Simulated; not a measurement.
**SrSi: the relaxed cell by functional**

The starting cell is an entry of the Crystallography Open Database (1962):

```yaml
crystal:
  lattice:
    - [2.41500, -5.66500, 0.00000]
    - [2.41500, 5.66500, 0.00000]
    - [0.00000, 0.00000, 4.04000]
  atoms:
    - { symbol: Sr, position: [0.64000, 0.36000, 0.25000] }
    - { symbol: Sr, position: [0.36000, 0.64000, 0.75000] }
    - { symbol: Si, position: [0.93400, 0.06600, 0.25000] }
    - { symbol: Si, position: [0.06600, 0.93400, 0.75000] }
```

Atoms and cell were relaxed at zero pressure with plane-wave PAW DFT (one set of PAW datasets, made under PBE, for all functionals; 420 eV, r2SCAN 500 eV; 7×7×8 Γ-centred mesh, fermi-dirac occupations of width 0.100 eV; no spin polarisation, no spin-orbit coupling, no dispersion correction), keeping the symmetry (Cmcm, No. 63).

Task: What cells and energies do LDA, PBEsol, PBE, r2SCAN give?

Result: The relaxed conventional cells:

| functional | a (Å) | b (Å) | c (Å) | volume (Å³/atom) | formation energy (eV/atom) |
| --- | --- | --- | --- | --- | --- |
| LDA | 4.700 | 11.131 | 3.963 | 25.92 | -0.553 |
| PBEsol | 4.747 | 11.263 | 4.001 | 26.74 | -0.519 |
| PBE | 4.814 | 11.392 | 4.048 | 27.75 | -0.473 |
| r2SCAN | 4.824 | 11.332 | 4.053 | 27.69 | -0.552 |
| the entry | 4.830 | 11.330 | 4.040 | 27.64 | – |

LDA gives the smallest volume and PBE the largest, 7.1 % more, the usual order, since LDA overbinds and PBE's gradient terms loosen the lattice. Against the entry's volume: LDA -6.2 %, PBEsol -3.2 %, PBE +0.4 %, r2SCAN +0.2 %. No verdict is drawn from this: the entry is old or was flagged in a check, so the entry may be off as well as the functionals. The formation energies span 0.08 eV an atom.

Caveats: each relaxation keeps the start's symmetry, so a distorted cell may lie lower; computed cells are at 0 K with fixed nuclei, while the entry holds thermal expansion, often some tenths of a per cent in volume and more in soft crystals; formation energies are at zero smearing against the elements' usual phases under the same functional, gases as free molecules, uncorrected.

Run times: 5 timed runs behind this (inputs of 4 atoms) needed 21 to 57 s of wall time each (median 22 s), on 2 threads of Arm Neoverse V2. Launch command: `dft run input.yaml --threads 2 --pin off --max-ram 5632MiB --backend cpu --events-out ev --progress --plain --runs-dir out`. The hosts were shared, so the times are rough. The program was a development build.
